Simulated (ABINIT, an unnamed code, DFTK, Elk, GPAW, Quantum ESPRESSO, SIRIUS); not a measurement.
**The equilibrium volume of HfN**

**What was measured.** The equilibrium volume of HfN (Fm-3m) is reported as 11.58 Å³/atom (a printed reference work). The runs below try to reproduce it.

It takes space group Fm-3m (No. 225, cubic). The conventional cell has a = 4.512 Å, b = 4.512 Å, c = 4.512 Å, α = 90.00°, β = 90.00°, γ = 90.00°. Hf (site symmetry m-3m) has 6 N at 2.26 Å as nearest neighbours. N (site symmetry m-3m) has 6 Hf at 2.26 Å as nearest neighbours.

```csv
rung,level,program and potentials,cutoff (eV),k mesh,smearing,task,core time,chip,equilibrium volume (Å³/atom),miss,notes
GGA,PBE,"unnamed code, unnamed-code PAW (earlier soft set)",420,10 × 10 × 10,fermi-dirac 0.05,equation of state,8.8 s,Intel Xeon,11.76,+1.6 %,-
GGA + dispersion,revPBE+D4,"unnamed code, all-electron LAPW, scalar-relativistic",-,10 × 10 × 10,fermi-dirac 0.05,relaxation of cell and atoms,11 s,AMD EPYC 9R45 Zen 5,11.50,-0.7 %,-
GGA + dispersion,RPBE+D4,"unnamed code, all-electron LAPW, scalar-relativistic",-,10 × 10 × 10,fermi-dirac 0.05,relaxation of cell and atoms,21 s,Intel Xeon 6975P-C Granite Rapids,11.53,-0.4 %,-
GGA,RPBE,"unnamed code, all-electron LAPW, scalar-relativistic",-,10 × 10 × 10,fermi-dirac 0.05,relaxation of cell and atoms,27 s,Intel Xeon Platinum 8488C Sapphire Rapids,11.97,+3.4 %,-
GGA,BLYP,"unnamed code, all-electron LAPW, scalar-relativistic",-,10 × 10 × 10,fermi-dirac 0.05,relaxation of cell and atoms,40 s,Arm Neoverse V2,12.14,+4.8 %,-
GGA,revPBE,"unnamed code, all-electron LAPW, scalar-relativistic",-,10 × 10 × 10,fermi-dirac 0.05,relaxation of cell and atoms,45 s,Arm Neoverse V1,11.91,+2.8 %,-
GGA + dispersion,PBE+D3(BJ),"unnamed code, all-electron LAPW, scalar-relativistic",-,10 × 10 × 10,fermi-dirac 0.05,relaxation of cell and atoms,55 s,Arm Neoverse N1,11.52,-0.5 %,-
GGA + dispersion,PBEsol+D4,"GPAW, PAW data sets generated for this functional",800,8 × 8 × 8,fermi-dirac 0.05,equation of state,-,Arm Neoverse V2,11.35,-2.0 %,-
LDA,LDA,"Quantum ESPRESSO, PseudoDojo 0.4.1 SR LDA standard",1143,10 × 10 × 10,fermi-dirac 0.05,equation of state,-,Intel Xeon 6975P-C Granite Rapids,10.99,-5.1 %,-
GGA,PBE,"ABINIT, PseudoDojo NC SR PBE v0.4.1 standard",1143,8 × 8 × 8,fermi-dirac 0.05,relaxation of cell and atoms,-,Arm Neoverse V1,11.74,+1.4 %,-
GGA + dispersion,PBE+D3(zero damping),"GPAW, GPAW PAW data sets (gpaw-data 1.2.1)",800,8 × 8 × 8,fermi-dirac 0.05,equation of state,-,Arm Neoverse V1,11.55,-0.3 %,-
GGA,PBEsol,"Quantum ESPRESSO, PseudoDojo 0.4.1 SR PBEsol standard",1143,10 × 10 × 10,fermi-dirac 0.05,equation of state,-,Arm Neoverse V2,11.37,-1.8 %,-
GGA,PBEsol,"Elk, all-electron APW+lo, large basis",-,10 × 10 × 10,fermi-dirac 0.05,equation of state,-,Intel Xeon Gold 6455B Sapphire Rapids,11.40,-1.6 %,-
GGA + dispersion,revPBE+D3(zero damping),"Elk, all-electron APW+lo, large basis",-,7 × 7 × 7,fermi-dirac 0.05,equation of state,-,Arm Neoverse N1,11.45,-1.1 %,-
GGA,WC,"SIRIUS, all-electron FP-LAPW, apw+lo standard",-,10 × 10 × 10,fermi-dirac 0.05,equation of state,-,Arm Neoverse V1,11.45,-1.1 %,-
GGA,PBE,"DFTK, PseudoDojo SR PBE 0.4.1 standard (PBE)",1143,10 × 10 × 10,fermi-dirac 0.05,equation of state,-,Intel Xeon Platinum 8375C Ice Lake,11.73,+1.3 %,-
```

Times are single runs on shared hosts and different chips, so they are rough; meshes, cutoffs and the tasks' sizes weigh on the time. All rows: no spin polarisation. Smearing widths are in eV. For a metal such meshes aren't converged. Meshes differ between rows, which moves values too. Meshes are those of the run's cell of 2 atoms unless a note names another. Relaxations start from the cell shown or near it and stop with a little pressure left. The cell shown, of 11.48 Å³ an atom, is the runs' start and not the measured value. Misses use the values as printed. Runs on faulty files, with rough fits or with known faults for this quantity aren't shown. No row holds spin-orbit coupling.

By rung: LDA 10.99; GGA 11.37 to 12.14; GGA + dispersion 11.35 to 11.55 (Å³/atom). Measured: 11.58 Å³/atom (a printed reference work). Closest is PBE+D3(zero damping) (-0.3 %), and PBE misses by +1.3 % to +1.6 % on plain settings. The runs are for a static lattice, while measurements hold temperature and zero-point motion.

The version of Quantum ESPRESSO was 7.5.
